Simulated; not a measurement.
Input for the program (plane-wave DFT, PAW):

```yaml
crystal:
  lattice:
    - [4.0739893985, 0.0, 0.0]
    - [-2.0369946992, 3.5281783138, 0.0]
    - [0.0, 0.0, 6.728726259]
  atoms:
    - { symbol: Mn, position: [0.0, 0.0, 0.0], spin: 4.0 }
    - { symbol: I, position: [0.3333333333, 0.6666666667, 0.2463964513] }
    - { symbol: I, position: [0.6666666667, 0.3333333333, 0.7536035487] }
basis:
  ecutwfc: 500
kpoints:
  mp_grid: { grid: [9, 9, 4] }
  band_path:
    path:
      - [[0.0, 0.0, 0.0], [0.5, 0.0, 0.0], [0.33333333, 0.33333333, 0.0], [0.0, 0.0, 0.0], [0.0, 0.0, 0.5], [0.5, 0.0, 0.5], [0.33333333, 0.33333333, 0.5], [0.0, 0.0, 0.5]]
      - [[0.5, 0.0, 0.5], [0.5, 0.0, 0.0]]
      - [[0.33333333, 0.33333333, 0.5], [0.33333333, 0.33333333, 0.0]]
    npoints: 14
hamiltonian:
  xc: r2scan
scf:
  occupations: { method: gaussian, width: 0.02 }
  n_extra_bands: 7
output:
  forces: true
  stress: true
  eigenvalues: true
  populations: true
  dos: { projected: true, de: 0.02, nscf_kmesh: { grid: [14, 14, 6] } }
  bader: true
  write_density: true
  write_potential: true
  elf: true
  volumetric_format: npy
magnetization:
  spin_polarized: true
```

Launched with
```bash
dft run input.yaml --threads 1 --pin off --max-ram 2560MiB --backend cpu --events-out ev --progress --plain --runs-dir out
```

These are results of an electronic-structure code, DFT r2SCAN, scalar-relativistic, plane waves, PAW, not measurements.

Part of what the program printed, abridged (final results; tables in files aren't shown):

```
SCF 1 converged in 17 iterations: F = -18962.488910 eV  dr2 = 7.58e-10
this state was not tested for a lower state beside it, because the mixer in use, unlike msr1, does not test its closes by its own steps (another_mixer; see scf.mixing.algorithm and scf.lower_state_search)
SCF converged after 17 iterations
Magnetization: 5.0000 μB (27.0000 up, 22.0000 down)
Absolute magnetization: 5.0043 μB (∫|ρ↑−ρ↓|, with the PAW one-centre terms)
Spin contamination: 0.0122 ħ² per cell (⟨S²⟩ above its minimum at these occupations)
Per-site moments (μB) at R_I (Å): [(4.53905259, 1.18705497), (0.08917836, 1.18705497), (0.08917836, 1.18705497)]
Free energy (F): -18962.488910 eV
Harris-Foulkes:  -18962.488910 eV  (|F-HF|=1.77e-9)
Internal energy: -18962.488910 eV  (E = F + TS)
E sigma→0 (E₀):  -18962.488910 eV
Fermi energy:    7.928949 eV
--- Per-component energies (eV) ---
  E_band       = -1123.851016
  E_kinetic    = 676.274909
  E_local      = -6766.169912  (includes V_loc(G=0)·N_el)
  E_nonlocal   = 75.622175
  E_hartree    = 3241.934418
  E_xc         = -348.291407
  E_vxc        = -435.473916  (∫ρ·V_xc dr)
  E_paw        = -10997.397285  (= ΣΔE_a)
  E_vpaw       = -1184.773414  (= ΣTr[D̂ρ^β])
  E_aug_tail   = -0.000064  (compensation charges beyond the density's cutoff)
  E_vtau       = 26.800541  (kinetic-family band-sum trace: ∫τ·v_τ [+ j·A + Jᵃ·Aᵃ] dr)
  E_ewald      = -4844.324807
  E_core_change = -0.136937  (= ΣΔE_core)
  E_smearing   =  0.000000  (= −TS)
--- Forces (eV/Å), atoms counted from 1 ---
  atom   1  Mn     0.00000000     0.00000000     0.00000000
  atom   2  I      0.00000000     0.00000000     0.04787075
  atom   3  I      0.00000000     0.00000000    -0.04787075
--- Stress (GPa, compression-positive) ---
        1.975883       0.000000       0.000000
        0.000000       1.975883       0.000000
        0.000000       0.000000       1.753839
  P = ⅓ Tr σ = 1.9019 GPa (19.019 kbar)
--- Band table (eV; the first three rows and the last of 86) ---
  k-point 0 ↑: bands = ["-78.0526", "-45.5453", "-45.5453", "-45.5369", "-38.4903", "-38.4903", "-38.4900", "-38.4900", "-38.4811", "-38.4811", "-38.4801", "-38.4801", "-38.4759", "-38.4754", "-6.6026", "-5.7274", "1.9191", "3.1061", "3.1061", "3.8798", "3.8798", "4.1785", "6.0817", "6.0817", "6.1324", "6.8270", "6.8270", "10.5892", "11.5714", "13.6132", "13.6132", "15.3730"]
  k-point 1 ↑: bands = ["-78.0526", "-45.5453", "-45.5453", "-45.5369", "-38.4902", "-38.4902", "-38.4901", "-38.4901", "-38.4810", "-38.4810", "-38.4802", "-38.4802", "-38.4758", "-38.4755", "-6.5196", "-5.8460", "2.2497", "3.1129", "3.1129", "3.8793", "3.8793", "4.2023", "5.4285", "6.0082", "6.0082", "6.9093", "6.9093", "11.2110", "11.6619", "13.5013", "13.5013", "15.2225"]
  k-point 2 ↑: bands = ["-78.0526", "-45.5453", "-45.5453", "-45.5369", "-38.4902", "-38.4902", "-38.4902", "-38.4902", "-38.4809", "-38.4809", "-38.4803", "-38.4803", "-38.4757", "-38.4756", "-6.3935", "-6.0067", "2.7086", "3.1198", "3.1198", "3.8789", "3.8789", "4.4183", "4.4818", "5.9454", "5.9454", "6.9810", "6.9810", "11.7402", "11.8054", "13.3993", "13.3993", "15.1540"]
  k-point 42 ↓: bands = ["-71.7777", "-39.2968", "-39.2968", "-39.2827", "-38.4667", "-38.4659", "-38.4659", "-38.4645", "-38.4581", "-38.4571", "-38.4571", "-38.4570", "-38.4515", "-38.4515", "-5.4079", "-5.4079", "3.0733", "3.1869", "3.1869", "3.8480", "5.2141", "5.2141", "9.5741", "9.7008", "9.7008", "10.3252", "10.3252", "13.0021", "13.1857", "13.1857", "14.2405", "15.9892"]
--- Löwdin populations: 3 sites ---
  site symbol q [e]    m [muB]
     0     Mn     13.9396     4.6782
     1      I     17.4351     0.1482
     2      I     17.4351     0.1482
  spilling = 0.003883 (of n_electrons = 49.000000)
--- Bader charges: 3 sites ---
  site symbol charge [e]  shift [e]    m [muB]
     0     Mn      1.1738     0.0009     4.6210
     1      I     -0.5869     0.0004     0.1895
     2      I     -0.5869     0.0004     0.1895
  estimated error of the sums over rays = 3.3e-4 e
```

The run converged.

The run took 2.4 min on 1 thread of Arm Neoverse V2, on a shared host, peak memory 0.8 GiB.

The state reached may not be the lowest one. Spin-orbit coupling is left out, which matters for the bands of heavy elements. The cell holds one magnetic atom, so it can only be ferromagnetic; an antiferromagnetic order may lie lower. The cell holds layers, and r2SCAN describes their binding at middle range but leaves out its long-range dispersion part.